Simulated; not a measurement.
Calculated 135Ba NMR of the central transition for BaPdI4O12

Cell: a computed structure from the Materials Project (it need not be an observed phase), atoms as given.

```
Ba Pd I O
1.0
     6.01964    0.00000    0.00000
    -2.91912    6.92570    0.00000
    -0.65342   -2.64044    7.71546
Ba Pd I O
1 1 4 12
Direct
  0.02548 0.74379 0.75436
  0.25601 0.74159 0.22610
  0.33073 0.38466 0.92472
  0.33240 0.44200 0.44346
  0.63524 0.08811 0.60128
  0.71204 0.04706 0.09312
  0.14280 0.53369 0.98672
  0.44973 0.38971 0.13823
  0.05824 0.13865 0.84525
  0.11665 0.52897 0.34470
  0.20060 0.45026 0.63920
  0.60959 0.68309 0.52652
  0.32250 0.95451 0.45676
  0.65739 0.34468 0.63238
  0.50656 0.05071 0.79291
  0.37550 0.95302 0.10286
  0.84198 0.08594 0.31619
  0.72067 0.80624 0.97929
```

Atoms are numbered from 1 in the order listed; like atoms form one site, named after its first atom.

Computed with an electronic-structure code: DFT, r2SCAN, plane waves and PAW, scalar-relativistic, 500 eV cutoff, Γ-centred 4×4×3 k-points, Fermi–Dirac smearing 0.02 eV.

135Ba has I = 3/2 and Q = 153.0 mb (Pyykkö 2018); at 28.2 T its Larmor frequency is ν₀ = 120.1 MHz (from the bare nuclear moment; shielding lowers the observed one by a per cent or two). Only the quadrupole interaction is simulated: positions count from each site's isotropic chemical shift, and shift anisotropy, dipolar and J coupling are left out.

Task: Simulate the second-order pattern (static powder, Gaussian broadening 80 kHz) of site Ba (8 O at 2.78–3.02 Å).

Result: The calculation gives C_Q = 39.4 MHz and η = 0.61, so ν_Q = 19.7 MHz and the centre of gravity lies at -3035 ppm (-364 kHz).

offset (kHz), height and a bar:
```
  -1903.1          0 
  -1808.1          2 #
  -1713.1         27 ########
  -1618.1         38 ###########
  -1523.0         39 ############
  -1428.0         41 ############
  -1333.0         43 #############
  -1237.9         44 #############
  -1142.9         47 ##############
  -1047.9         49 ###############
   -952.8         52 ################
   -857.8         55 #################
   -762.8         60 ##################
   -667.8         65 ####################
   -572.7         74 ######################
   -477.7         93 ############################
   -382.7        100 ##############################
   -287.6         83 #########################
   -192.6         77 #######################
    -97.6         75 ######################
     -2.5         75 #######################
     92.5         71 #####################
    187.5         70 #####################
    282.5         96 #############################
    377.6         90 ###########################
    472.6         48 ##############
    567.6         41 ############
    662.7         37 ###########
    757.7         35 ##########
    852.7         24 #######
    947.8          2 #
   1042.8          0
```

With ν_Q/ν₀ up to 0.16, terms beyond second order are no longer negligible.

The largest force is 0.9 eV/Å, so the atoms aren't at the calculated equilibrium and relaxing them would move these values. Without spin–orbit coupling (the program notes it for Ba) the gradients can shift by some per cent, and by up to a factor of two, as the program warns.

The run took 4.3 min of wall time (4.3 min of CPU time) and 1.7 GiB at its peak, on 1 thread of Intel Xeon Platinum 8259CL CPU @ 2.50GHz (Skylake/Cascade Lake) (x86_64; 44 cores open to the job, memory cap 2.5 GiB, no GPU), a shared host with a load of 0.6 a core.
